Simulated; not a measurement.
**11B NMR of the central transition in B6P**

Cell: a Materials Project structure (computed, not necessarily an observed phase).

Space group R-3m:H (No. 166); a = 5.9794, c = 11.8277 Å, γ = 120.00°.

```
site  Wyckoff  site symmetry       x       y       z
  B1      18h             .m  0.8222  0.1778  0.3618
  B7      18h             .m  0.8954  0.1046  0.1174
   P       6c             3m  0.0000  0.0000  0.4053
```

One atom of each set is listed; the run and its k-mesh use a cell of 14 atoms with edges of 5.24, 5.24, 5.24 Å.

All values are calculated (DFT, PBE, plane waves and PAW, scalar-relativistic, 420 eV cutoff, Γ-centred 7×7×7 k-points, Fermi–Dirac smearing 0.05 eV), not measured.

11B has I = 3/2 and Q = 40.59 mb (Pyykkö 2018); at 28.2 T its Larmor frequency is ν₀ = 385.3 MHz. Only the quadrupole interaction is simulated: positions count from each site's isotropic chemical shift, and J coupling is left out, as are shift anisotropy and dipolar coupling, which fast spinning averages.

**Question.** What does the 11B spectrum (fast magic-angle spinning) show for each site?

**Answer.** 

```
site                        first shell  C_Q (MHz)     η  P_Q (MHz)  δ_QIS (ppm)  breadth (kHz)
  B1  5 B at 1.75–1.80 Å, 1 P at 1.91 Å      0.114  0.30      0.115     -0.00224        0.00198
  B7                 6 B at 1.74–1.88 Å      -1.33  0.21       1.34       -0.302          0.263
```

δ_QIS = −(ν_Q²/30ν₀²)[I(I+1) − 3/4](1 + η²/3) × 10⁶ ppm with ν_Q = 3|C_Q|/[2I(2I−1)]; it falls as 1/B₀² in ppm, and the breadth as 1/B₀ in kHz.

Time and hardware: the run behind this (14 atoms in its input) took 15 s of wall time on one thread of Intel Xeon Platinum 8259CL (Skylake/Cascade Lake). Launch command: `dft run input.yaml --threads 1 --pin off --max-ram 2560MiB --backend cpu --events-out ev --progress --plain --runs-dir out`. The host was shared with other jobs. The program was a development build.
